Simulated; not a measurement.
Input of a run:

File input.yaml:

```yaml
crystal:
  lattice:
    - [0.0, 3.265142, 3.265142]
    - [3.265142, 0.0, 3.265142]
    - [3.265142, 3.265142, 0.0]
  atoms:
    - { symbol: Sn, position: [0.0, 0.0, 0.0] }
    - { symbol: S, position: [0.25, 0.25, 0.25] }
kpoints:
  mp_grid: { grid: [4, 4, 4] }
scf:
  occupations: { method: fermi_dirac, width: 0.05 }
hamiltonian:
  xc: { preset: hse06, exx: { coeff: 0.25, omega: 0.2 } }
  pseudopotentials: { kind: all_electron, datasets: crystal }
output:
  forces: true
  stress: true
```

Potentials or basis: all-electron PAW datasets made for the crystal.

Launch:

```bash
$ dft run input.yaml --threads 1 --pin off --max-ram 3072MiB --backend cpu --events-out ev --progress --plain --runs-dir out
```

Task: What does it give for the pressure?

Result: -0.7 GPa.

Task: Estimate the band gap on the k mesh.

Result: 0.57 eV, indirect (least direct gap 1.20 eV).

Caveat: spin-orbit coupling is left out, which moves the levels of the heavy elements. A k mesh can miss the band edges.

Time and hardware: the HSE(alpha single point behind this (2 atoms in its input) needed 43 s of wall time on one thread of Arm Neoverse V2, with a peak memory of 0.63 GiB. The host was shared, and the program was a development build.
